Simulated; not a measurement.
**Te4Mo3 (R-3) under several functionals**

**Measured values to compare with.**

“Superconducting properties of pseudobinary telluride Chevrel Phase Mo4Re2Te8”, 2022, arxiv:2206.02515 quotes, for a bulk crystal of Te4Mo3: lattice constant a 10.179 ± 0.001 Å; lattice constant c 11.674 ± 0.002 Å.

Plane-wave DFT with scalar-relativistic PAW potentials. The same structure was relaxed (cell and atoms, symmetry kept) in separate runs at each level. No spin polarisation.

| level | cutoff (eV) | k mesh | V (Å³/atom) | a (Å) | c (Å) | B0 (GPa) |
| --- | --- | --- | --- | --- | --- | --- |
| LDA | 420 | 6×6×6 | 24.124 | 10.030 | 11.631 | – |
| PBE+D3(BJ) | 420 | 6×6×6 | 24.321 | 10.077 | 11.615 | – |
| PBE | 420 | 6×6×6 | 26.385 | 10.339 | 11.971 | – |
| r2SCAN | 500 | 6×6×6 | 26.423 | 10.372 | 11.912 | – |

Q: Where does PBEsol (420 eV, k mesh 6×6×6) fall?

A: V (Å³/atom) 24.703, a (Å) 10.106, c (Å) 11.731, B0 (GPa) 42. Its volume is between those of PBE+D3(BJ) and PBE. The usual order of volumes, LDA < PBEsol < PBE, holds here (24.124, 24.703, 26.385 Å³/atom). As a rule LDA overbinds; PBEsol, built on the gradient expansion of slowly varying densities, lies between LDA and PBE; PBE's stronger gradient term for exchange weakens bonds. Adding D3 to PBE changes the volume by -7.8 %; the term is attractive, so it pulls cells in. In metals the pairwise form ignores screening by the conduction electrons, so it can pull in too far. r2SCAN lies 0.1 % over PBE in volume.

For PBE: A measured lattice constant a of Te4Mo3 is 10.179 Å (quoted in “Superconducting properties of pseudobinary telluride Chevrel Phase Mo4Re2Te8”, 2022, arxiv:2206.02515); the calculated 10.339 Å misses it by +1.6 %. A measured lattice constant c of Te4Mo3 is 11.674 Å (quoted in “Superconducting properties of pseudobinary telluride Chevrel Phase Mo4Re2Te8”, 2022, arxiv:2206.02515); the calculated 11.971 Å misses it by +2.5 %. The calculations are for 0 K without zero-point motion, and in metals axial ratios are sensitive to mesh and smearing.

Cost: 12 runs of about 2.3 core-hours in all, on Arm Neoverse N1, Intel Xeon 6975P-C (Granite Rapids), Oxide Virtual Turin-like Processor (Zen 5) (shared hosts).